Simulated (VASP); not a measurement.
The system is ZrO2.

```xyz
12
Lattice="5.2600 0.0000 0.0000 0.0000 5.0680 0.0000 0.0000 0.0000 5.0770" Properties=species:S:1:pos:R:3 pbc="T T T"
Zr    2.7878    3.7148    1.2692
Zr    2.4722    1.3532    3.8077
Zr    0.1578    1.3532    1.2692
Zr    5.1022    3.7148    3.8077
O     3.8345    2.3465    2.5385
O     1.4255    2.7215    0.0000
O     1.2045    2.7215    2.5385
O     4.0555    2.3465    0.0000
O     4.5289    4.7234    2.0003
O     0.7311    0.3446    4.5388
O     1.8989    0.3446    2.0003
O     3.3611    4.7234    4.5388
```

Measurements of this composition are mostly on another form, of space group No. 14.

Base run:

* Program: VASP 6.6.1
* Functional: PBE
* Potentials or basis: VASP PAW PBE potentials, release 64 (Zr_sv, O)
* Cutoff: 520 eV
* k mesh: 4 × 4 × 4
* Occupations: fermi-dirac, width 0.05 eV
* Spin: no spin polarisation
* Hubbard terms: Zr d U = 6 eV

Its results: band gap on the k mesh 4.86 eV, indirect (least direct gap 5.08 eV); pressure 21.0 GPa; largest force 0.546 eV/Å.

Task: After a change of settings the same cell gave: band gap on the k mesh 5.18 eV, indirect (least direct gap 5.47 eV); pressure 25.9 GPa; largest force 0.701 eV/Å. Which change was it?
A. hubbard terms from Zr d U = 6 eV to Zr d U = 8 eV
B. hubbard terms from Zr d U = 6 eV to none
C. hubbard terms from Zr d U = 6 eV to Zr d U = 2 eV

Result: A.

Wall time of the runs with 12 atoms in the input: PBE single point, 3.2 min; PBE+U single point (6 runs), 2.2 to 3.3 min each. They ran on one MPI rank of Intel Xeon 6975P-C (Granite Rapids). Launch command: `mpirun -np 1 vasp_std > vasp.out`. The times give a sense of scale, and aren't a controlled comparison. The hosts were shared with other jobs, which can slow a run.
